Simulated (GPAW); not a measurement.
# ScAs (Fm-3m) in GPAW: a series of runs

Runs on ScAs. Level: PBE. Tasks: single point.

All numbers are computed with GPAW 26.7.0; they aren't measurements. Logs are shortened: lines on timing, memory, paths and dates and some standing lists are left out, and cuts for length are marked. The log counts tension as positive stress, the text compression.

**1. The crystal as given**

The structure is cubic, space group Fm-3m (No. 225). The conventional cell has a = 5.464 Å, b = 5.464 Å, c = 5.464 Å, α = 90.00°, β = 90.00°, γ = 90.00°. Around As (site symmetry m-3m) lie 6 Sc at 2.73 Å. Sc (site symmetry m-3m) is surrounded by 6 As at 2.73 Å.

**2. Single point, PBE**

The input, run.py:

```python
from ase import Atoms
from ase.dft.bandgap import bandgap
from ase.io import write
from ase.units import GPa
from gpaw import GPAW, PW

atoms = Atoms(['As', 'Sc'],
              cell=[[0.0, 2.732, 2.732],
                    [2.732, 0.0, 2.732],
                    [2.732, 2.732, 0.0]],
              scaled_positions=[[0.5, 0.5, 0.5],
                                [0.0, 0.0, 0.0]],
              pbc=True)

calc = GPAW(mode=PW(600),
            xc='PBE',
            kpts={'size': (8, 8, 8), 'gamma': True},
            occupations={'name': 'methfessel-paxton', 'order': 0, 'width': 0.025},
            nbands=18,
            convergence={'density': 1e-05, 'energy': 1e-05},
            maxiter=150,
            txt='gpaw.txt')
atoms.calc = calc
energy = atoms.get_potential_energy()
forces = atoms.get_forces()
stress = atoms.get_stress()
calc.write('gs.gpw')
write('result.traj', atoms)
print(f'Energy: {energy:.6f} eV')
print('Forces (eV/A):')
print(forces.round(4))
print('Stress (GPa):', (stress / GPa).round(3))
print('Fermi level:', round(calc.get_fermi_level(), 4), 'eV')
print(f'Gap: {bandgap(calc)[0]:.4f} eV, direct: {bandgap(calc, direct=True)[0]:.4f} eV')
```

Potentials or basis: GPAW PAW data sets (gpaw-data 1.2.1), pw.

On the command line:

```console
OMP_NUM_THREADS=1 python run.py
```

gpaw.txt:

```text
__  _  _
 | _ |_)|_||  |
 |__||  | ||/\| - 26.7.0

Input parameters:
  mode=PW(ecut=600.0),
  convergence={'density': 1e-05, 'energy': 1e-05},
  kpts=MonkhorstPack(size=(8, 8, 8), gamma=True),
  maxiter=150,
  nbands=18,
  occupations=Occupations(name='methfessel-paxton', order=0, width=0.025),
  xc=XC(name='PBE')

Diagonalizing LCAO Hamiltonian
Converting LCAO to pw mode

                As

       Sc

Atoms  # Å, Bohr magnetons
|   | symbol |        x |        y |        z |    initial magnetic moments |
|---|--------|----------|----------|----------|-----------------------------|
| 0 |     As | 2.732000 | 2.732000 | 2.732000 | ( 0.0000,  0.0000,  0.0000) |
| 1 |     Sc | 0.000000 | 0.000000 | 0.000000 | ( 0.0000,  0.0000,  0.0000) |

Unit cell  # Å
| periodic |        x |        y |        z |  lengths |    angles |
|----------|----------|----------|----------|----------|-----------|
|      yes | 0.000000 | 2.732000 | 2.732000 | 3.863631 | 60.000000 |
|      yes | 2.732000 | 0.000000 | 2.732000 | 3.863631 | 60.000000 |
|      yes | 2.732000 | 2.732000 | 0.000000 | 3.863631 | 60.000000 |

Number of symmetries: 48
Symmetry operations  # r_c * U_cc + t_c -> r_c
|    | kind |            matrix            |
|----|------|------------------------------|
|  0 |  σ   |  1, 0, 0,  1, 0,-1,  1,-1, 0 |
|  1 |  C2  |  1, 0, 0,  1,-1, 0,  1, 0,-1 |
|  2 |  E   |  1, 0, 0,  0, 1, 0,  0, 0, 1 |
|  3 |  σ   |  1, 0, 0,  0, 0, 1,  0, 1, 0 |
|  4 |  C4  |  1, 0,-1,  1, 0, 0,  1,-1, 0 |
|  5 |  S6  |  1, 0,-1,  1,-1, 0,  1, 0, 0 |
|  6 |  σ   |  1, 0,-1,  0, 1,-1,  0, 0,-1 |
|  7 |  C3  |  1, 0,-1,  0, 0,-1,  0, 1,-1 |
|  8 |  S6  |  1,-1, 0,  1, 0, 0,  1, 0,-1 |
|  9 |  C4  |  1,-1, 0,  1, 0,-1,  1, 0, 0 |
| 10 |  C3  |  1,-1, 0,  0,-1, 1,  0,-1, 0 |
| 11 |  σ   |  1,-1, 0,  0,-1, 0,  0,-1, 1 |
| 12 |  σ   |  0, 1, 0,  1, 0, 0,  0, 0, 1 |
| 13 |  C4  |  0, 1, 0,  0, 1,-1, -1, 1, 0 |
| 14 |  C3  |  0, 1, 0,  0, 0, 1,  1, 0, 0 |
| 15 |  S6  |  0, 1, 0, -1, 1, 0,  0, 1,-1 |
| 16 |  C2  |  0, 1,-1,  1, 0,-1,  0, 0,-1 |
| 17 |  σ   |  0, 1,-1,  0, 1, 0, -1, 1, 0 |
| 18 |  S4  |  0, 1,-1,  0, 0,-1,  1, 0,-1 |
| 19 |  C4  |  0, 1,-1, -1, 1, 0,  0, 1, 0 |
| 20 |  C3  |  0, 0, 1,  1, 0, 0,  0, 1, 0 |
| 21 |  σ   |  0, 0, 1,  0, 1, 0,  1, 0, 0 |
| 22 |  S6  |  0, 0, 1,  0,-1, 1, -1, 0, 1 |
| 23 |  C4  |  0, 0, 1, -1, 0, 1,  0,-1, 1 |
| 24 |  S4  |  0, 0,-1,  1, 0,-1,  0, 1,-1 |
| 25 |  C3  |  0, 0,-1,  0, 1,-1,  1, 0,-1 |
| 26 |  C2  |  0, 0,-1,  0,-1, 0, -1, 0, 0 |
| 27 |  S6  |  0, 0,-1, -1, 0, 0,  0,-1, 0 |
| 28 |  S4  |  0,-1, 1,  1,-1, 0,  0,-1, 0 |
| 29 |  C4  |  0,-1, 1,  0, 0, 1, -1, 0, 1 |
| 30 |  C2  |  0,-1, 1,  0,-1, 0,  1,-1, 0 |
| 31 |  σ   |  0,-1, 1, -1, 0, 1,  0, 0, 1 |
| 32 |  C3  |  0,-1, 0,  1,-1, 0,  0,-1, 1 |
| 33 |  S6  |  0,-1, 0,  0, 0,-1, -1, 0, 0 |
| 34 |  S4  |  0,-1, 0,  0,-1, 1,  1,-1, 0 |
| 35 |  C2  |  0,-1, 0, -1, 0, 0,  0, 0,-1 |
| 36 |  C2  | -1, 1, 0,  0, 1, 0,  0, 1,-1 |
| 37 |  S6  | -1, 1, 0,  0, 1,-1,  0, 1, 0 |
| 38 |  S4  | -1, 1, 0, -1, 0, 1, -1, 0, 0 |
| 39 |  C3  | -1, 1, 0, -1, 0, 0, -1, 0, 1 |
| 40 |  S6  | -1, 0, 1,  0, 0, 1,  0,-1, 1 |
| 41 |  C2  | -1, 0, 1,  0,-1, 1,  0, 0, 1 |
| 42 |  C3  | -1, 0, 1, -1, 1, 0, -1, 0, 0 |
| 43 |  S4  | -1, 0, 1, -1, 0, 0, -1, 1, 0 |
| 44 |  C2  | -1, 0, 0,  0, 0,-1,  0,-1, 0 |
| 45 |  i   | -1, 0, 0,  0,-1, 0,  0, 0,-1 |
| 46 |  σ   | -1, 0, 0, -1, 1, 0, -1, 0, 1 |
| 47 |  C2  | -1, 0, 0, -1, 0, 1, -1, 1, 0 |

BZ-sampling:
  Number of BZ points: 512
  Number of IBZ points: 29

  Monkhorst-Pack size: [8, 8, 8]
  Monkhorst-Pack shift: [0.0625, 0.0625, 0.0625]

K-points  # in reciprocal-cell coordinates
|     |                                coordinates |     weight |
|-----|--------------------------------------------|------------|
|   0 | (  0.00000000,   0.00000000,   0.00000000) | 0.00195312 |
|   1 | (  0.12500000,   0.12500000,   0.00000000) | 0.01171875 |
|   2 | (  0.12500000,   0.12500000,   0.12500000) | 0.01562500 |
|   3 | (  0.25000000,   0.12500000,   0.12500000) | 0.02343750 |
|   4 | (  0.25000000,   0.25000000,   0.00000000) | 0.01171875 |
|   5 | (  0.25000000,   0.25000000,   0.12500000) | 0.04687500 |
|   6 | (  0.25000000,   0.25000000,   0.25000000) | 0.01562500 |
|   7 | (  0.37500000,   0.25000000,  -0.37500000) | 0.04687500 |
|   8 | (  0.37500000,   0.25000000,   0.12500000) | 0.04687500 |
|   9 | (  0.37500000,   0.25000000,   0.25000000) | 0.04687500 |
| ... |                                            |            |
|  28 | (  0.50000000,   0.50000000,   0.50000000) | 0.00781250 |

Plane wave coefficients: 1380
Cutoff: 600.0 eV

Spin-components: 1 (collinear spins)
Bands:           18
Projectors:      11
Spin-degeneracy: 2
Datatype:        complex128

Parallelization:
  kpt:    1
  domain: 1
  band:   1

Density:
  Valence electrons: 16.0
  Components: 1
  Grid points: [24 24 24]
  Charge: 0.0  # |e|

Potential:
  Grid points: [24 24 24]

species:
  As:
    name:    Arsenic
    Z:       33.0
    valence: 5
    core:    28
    charge:  0.0  # [|e|]
    compensation charges:
      type: gauss
      rc: 0.33  # [Å]
      lmax: 2
    cutoffs:
      filter: 1.87  # [Å]
      core: 2.96  # [Å]
    projectors
    | kind |    occ | energy [eV] | rcut [Å] |
    |------|--------|-------------|----------|
    |   4s |  2.000 |     -14.487 |    1.058 |
    |   4p |  3.000 |      -5.196 |    1.058 |
    |    s |        |      12.725 |    1.058 |
    |    p |        |      22.016 |    1.058 |
    |    d |        |       0.000 |    1.058 |

    Using partial waves for As as LCAO basis

  Sc:
    name:    Scandium
    Z:       21.0
    valence: 11
    core:    10
    charge:  0.0  # [|e|]
    compensation charges:
      type: gauss
      rc: 0.39  # [Å]
      lmax: 2
    cutoffs:
      filter: 2.14  # [Å]
      core: 1.08  # [Å]
    projectors
    | kind |    occ | energy [eV] | rcut [Å] |
    |------|--------|-------------|----------|
    |   3s |  2.000 |     -55.031 |    1.228 |
    |   4s |  2.000 |      -4.183 |    1.228 |
    |   3p |  6.000 |     -33.625 |    1.281 |
    |   4p |  0.000 |      -1.467 |    1.281 |
    |   3d |  1.000 |      -3.233 |    1.196 |
    |    d |        |      23.979 |    1.196 |

    Using partial waves for Sc as LCAO basis

Reference energy: -82291.856721  # eV

eigensolver:
  PPCG
  Converge bands: occupied
  niter=2

density mixing:
  MSR1-Mixer
  Pratt-step length: 0.05
  Maximum mixing coefficient: 0.75
  Old densities: 10
  SVD Regularization: 0.005
  Good broyden scale: 1.0
  Trust region scale: 1.0
  Backstep threshold: 4.0
  History deletion threshold: 6.0
  Fourier metric: weight=20.0, sigma=0.015

occupation numbers:
  Methfessel-Paxton:
    width: 0.0250  # eV
    order: 0

poisson solver:
  ecut: 4800.0  # eV

xc functional:
  name: PBE with 2 nearest neighbor stencil

convergence criteria:
- Maximum integral of absolute [dens]ity change: 1e-05 electrons / valence electron
- Maximum [total energy] change in last 3 cyles: 1e-05 eV / valence electron
- Maximum integral of absolute [eigenst]ate change: 4e-08 eV^2 / valence electron
maximum number of iterations: 150

SCF iterations
|iter     | |      energy | eigst |  dens |
|---------|-|-------------|-------|-------|
|iter:   1| |  -12.310356 | -0.02 |       |
|iter:   2| |  -12.238529 | -1.88 | -1.13 |
|iter:   3| |  -12.085907 | -1.50 | -1.19 |
|iter:   4| |  -12.096592 | -3.12 | -1.63 |
|iter:   5| |  -12.101204 | -2.97 | -1.91 |
|iter:   6| |  -12.101205 | -5.07 | -3.51 |
|iter:   7| |  -12.101205c| -6.51 | -3.90 |
|iter:   8| |  -12.101205c| -7.28 | -4.47 |
|iter:   9| |  -12.101205c| -8.52c| -5.63c|

Converged in 9 steps
Energy contributions relative to reference atoms: (reference = -82291.856721)

Energy contributions:
  Kinetic:          14.389154
  Coulomb:         -14.116390
  Zero:              0.141533
  External:          0.000000
  Xc:              -12.515337
  Entropy:          -0.000331
  Spinorbit:         0.000000
  ----------------------------
  Free energy:     -12.101371
  Extrapolated:    -12.101205

dipole moment: (-14.639409, -14.639409, -14.639409)  # |e|*Ang

Fermi level: 6.888
Eigenvalues  # (at kpt = [0.000, 0.000, 0.000])
| band index |      eig [eV] | occ [0-2] |
|------------|---------------|-----------|
|          0 |       -42.665 |     2.000 |
|          1 |       -21.264 |     2.000 |
|          2 |       -21.264 |     2.000 |
|          3 |       -21.264 |     2.000 |
|          4 |        -4.703 |     2.000 |
|          5 |         7.855 |     0.000 |
|          6 |         7.855 |     0.000 |
|          7 |         7.855 |     0.000 |
|          8 |         7.926 |     0.000 |
|          9 |         7.926 |     0.000 |
|         10 |         7.926 |     0.000 |
|         11 |         8.350 |     0.000 |
|         12 |         8.350 |     0.000 |
|        ... |               |           |
|         17 |        18.317 |     0.000 |

No gap
No difference between direct/indirect transitions

Forces  # eV/Ang
|       x |        y |        z |
|---------|----------|----------|
| 0.00000 |  0.00000 |  0.00000 |  # As   0
| 0.00000 | -0.00000 | -0.00000 |  # Sc   1

Stress tensor  # eV/Ang^3
|         x |         y |         z |
|-----------|-----------|-----------|
| -0.005798 |  0.000000 |  0.000000 |
|  0.000000 | -0.005798 |  0.000000 |
|  0.000000 |  0.000000 | -0.005798 |

# Writing to gs.gpw (mode='')
```

Run time: 14 s. Hardware: 1 thread of Arm Neoverse V2, shared host; peak memory 0.15 GiB.

What came out:

```yaml
Free_energy: -12.1014 eV
Pressure: 0.9 GPa
Band_gap_on_the_k_mesh: none (metal or under the smearing width)
```

Levels at points of the mesh, in eV from the Fermi level:
```tsv
k point	band 5	band 6	band 7	band 8	band 9	band 10	band 11	band 12
(0.00, 0.00, 0.00)	-11.59	0.97	0.97	0.97	1.04	1.04	1.04	1.46
(0.50, 0.50, 0.00)	-10.04	-3.67	-0.91	-0.91	-0.50	2.12	2.96	2.96
(0.50, 0.50, 0.50)	-9.92	-4.81	-1.90	-1.90	2.55	2.55	2.99	4.18
```

**3. Single point, PBE**

The input, run.py:

```python
from ase.dft.bandgap import bandgap
from ase.io import read, write
from ase.units import GPa
from gpaw import GPAW, PW

atoms = read('ScAs.xyz')

calc = GPAW(mode=PW(600),
            xc='PBE',
            kpts={'size': (8, 8, 8), 'gamma': True},
            occupations={'name': 'methfessel-paxton', 'order': 0, 'width': 0.026000000000000002},
            nbands=18,
            convergence={'density': 1e-05, 'energy': 1e-05},
            maxiter=150,
            txt='gpaw.txt')
atoms.calc = calc
energy = atoms.get_potential_energy()
forces = atoms.get_forces()
stress = atoms.get_stress()
calc.write('gs.gpw')
write('result.traj', atoms)
print(f'Energy: {energy:.6f} eV')
print('Forces (eV/A):')
print(forces.round(4))
print('Stress (GPa):', (stress / GPa).round(3))
print('Fermi level:', round(calc.get_fermi_level(), 4), 'eV')
print(f'Gap: {bandgap(calc)[0]:.4f} eV, direct: {bandgap(calc, direct=True)[0]:.4f} eV')
```

The input, ScAs.xyz:

```xyz
2
Lattice="0.0000000000 2.7320000000 2.7320000000 2.7320000000 0.0000000000 2.7320000000 2.7320000000 2.7320000000 0.0000000000" Properties=species:S:1:pos:R:3 pbc="T T T"
As     2.7320000000      2.7320000000      2.7320000000
Sc     0.0000000000      0.0000000000      0.0000000000
```

Potentials or basis: GPAW PAW data sets (gpaw-data 1.2.1), pw.

On the command line:

```console
OMP_NUM_THREADS=1 python run.py
```

It took 13 s on 1 thread of Arm Neoverse V2, shared host; peak memory 0.16 GiB.

The run converged. Its results:

| Quantity | Value |
| --- | --- |
| Free energy | -12.1014 eV |
| Pressure | 0.9 GPa |
| Band gap on the k mesh | none (metal or under the smearing width) |

Levels at points of the mesh, in eV from the Fermi level:
| k point | band 6 | band 7 | band 8 | band 9 | band 10 | band 11 |
| --- | --- | --- | --- | --- | --- | --- |
| (0.00, 0.00, 0.00) | 0.97 | 0.97 | 0.97 | 1.04 | 1.04 | 1.04 |
| (0.50, 0.50, 0.00) | -3.67 | -0.91 | -0.91 | -0.50 | 2.12 | 2.96 |
| (0.50, 0.50, 0.50) | -4.81 | -1.90 | -1.90 | 2.55 | 2.55 | 2.99 |

**4. Single point, PBE**

The input, run.py:

```python
from ase import Atoms
from ase.dft.bandgap import bandgap
from ase.io import write
from ase.units import Bohr, GPa
from gpaw import GPAW, PW
from gpaw.elf import elf_from_dft_calculation

atoms = Atoms(['As', 'Sc'],
              cell=[[0.0, 2.732, 2.732],
                    [2.732, 0.0, 2.732],
                    [2.732, 2.732, 0.0]],
              scaled_positions=[[0.5, 0.5, 0.5],
                                [0.0, 0.0, 0.0]],
              pbc=True)

calc = GPAW(mode=PW(600),
            xc='PBE',
            kpts={'size': (8, 8, 8), 'gamma': True},
            occupations={'name': 'methfessel-paxton', 'order': 0, 'width': 0.027000000000000003},
            nbands=18,
            convergence={'density': 1e-05, 'energy': 1e-05},
            maxiter=150,
            txt='gpaw.txt')
atoms.calc = calc
energy = atoms.get_potential_energy()
forces = atoms.get_forces()
stress = atoms.get_stress()
calc.write('gs.gpw')
write('result.traj', atoms)
print(f'Energy: {energy:.6f} eV')
print('Forces (eV/A):')
print(forces.round(4))
print('Stress (GPa):', (stress / GPa).round(3))
print('Fermi level:', round(calc.get_fermi_level(), 4), 'eV')
print(f'Gap: {bandgap(calc)[0]:.4f} eV, direct: {bandgap(calc, direct=True)[0]:.4f} eV')

# fields on the real-space grid
write('density.cube', atoms, data=calc.get_pseudo_density() * Bohr**3)
write('potential.cube', atoms, data=calc.get_electrostatic_potential())
write('elf.cube', atoms, data=elf_from_dft_calculation(calc).data)
```

On the command line:

```console
OMP_NUM_THREADS=1 python run.py
```

Wall time 14 s (1 thread of Arm Neoverse V2, shared host); peak memory 0.16 GiB.

It converged, with:

| Property | Result |
| --- | --- |
| Free energy | -12.1014 eV |
| Pressure | 0.9 GPa |
| Band gap on the k mesh | none (metal or under the smearing width) |

Levels at points of the mesh, in eV from the Fermi level:
| k point | band 4 | band 5 | band 6 | band 7 | band 8 | band 9 | band 10 | band 11 | band 12 | band 13 |
| --- | --- | --- | --- | --- | --- | --- | --- | --- | --- | --- |
| (0.00, 0.00, 0.00) | -28.15 | -11.59 | 0.97 | 0.97 | 0.97 | 1.04 | 1.04 | 1.04 | 1.46 | 1.46 |
| (0.50, 0.50, 0.00) | -28.18 | -10.04 | -3.67 | -0.91 | -0.91 | -0.50 | 2.12 | 2.96 | 2.96 | 3.49 |
| (0.50, 0.50, 0.50) | -28.16 | -9.92 | -4.81 | -1.90 | -1.90 | 2.55 | 2.55 | 2.99 | 4.18 | 6.17 |

**5. Summary**

```tsv
smearing	gap on the mesh (eV)	pressure (GPa)
gaussian 0.025 eV	none	0.9
gaussian 0.026 eV	none	0.9
gaussian 0.027 eV	none	0.9
```

Alike in all rows: task single point; level PBE; potentials or basis GPAW PAW data sets (gpaw-data 1.2.1), pw; no spin polarisation; cell as given; k mesh 8 × 8 × 8; cutoff (eV) 600.

Every run on the cell as given and a fine mesh finds a metal.

Total energies depend on the potentials used, so only differences within one code and one set of settings carry meaning.
